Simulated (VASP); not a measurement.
A run of VASP 6.6.1 is set up as follows.

The input INCAR:

```
PREC     = Accurate       # precision mode
ENCUT    = 900            # plane-wave cutoff, eV
EDIFF    = 1E-6           # SCF threshold, eV
ISMEAR   = -5             # smearing method
SIGMA    = 0.02           # smearing width, eV
LREAL    = False          # projectors in reciprocal space
LASPH    = True           # aspherical terms in the spheres
NELM     = 60             # most SCF steps
ALGO     = Normal         # electronic algorithm
ISIF     = 2              # what is computed and relaxed
LWAVE    = False          # write WAVECAR
LCHARG   = False          # write CHGCAR
LNONCOLLINEAR= True           # non-collinear magnetism
MAGMOM   = 0 0 0 0 0 0    # initial moments
LORBIT   = 10             # projections on sites
LSORBIT  = True           # spin-orbit coupling
GGA_COMPAT= False        
LMAXMIX  = 4              # l up to which the mixer works
METAGGA  = R2SCAN         # meta-GGA
LMIXTAU  = True         
LUSE_VDW = True         
IVDW_NL  = 2            
BPARAM   = 11.95        
CPARAM   = 0.0093       
NBANDS   = 29             # bands
NEDOS    = 1001           # points of the DOS
```

Contents of KPOINTS:

```
Automatic mesh
0
Gamma
  7 7 7
```

POSCAR

```
NbC
1.0
    0.0000000000      2.2345500000      2.2345500000
    2.2345500000      0.0000000000      2.2345500000
    2.2345500000      2.2345500000      0.0000000000
Nb C
1 1
Direct
    0.0000000000      0.0000000000      0.0000000000
    0.5000000000      0.5000000000      0.5000000000
```

Potentials or basis: VASP PAW PBE potentials, release 64 (Nb_sv, C_h).

The run is started by

```sh
$ cat potpaw_PBE.64/Nb_sv/POTCAR potpaw_PBE.64/C_h/POTCAR > POTCAR
$ mpirun -np 1 vasp_ncl > vasp.out
```

(1) What does it give for the pressure?

Answers

(1) 1.2 GPa.

Caveat: the cutoff is under 1.25 times the usual one of these potentials, so pressure, stress and relaxed cells hold a basis-set (Pulay) error; the PAW data sets were made with another functional, which shifts forces and pressure a little.

The VASP run behind this (2 atoms in its input) took 9.3 min of wall time on one MPI rank of Intel Xeon Platinum 8259CL (Skylake/Cascade Lake). The host was shared with other jobs, which can slow a run.
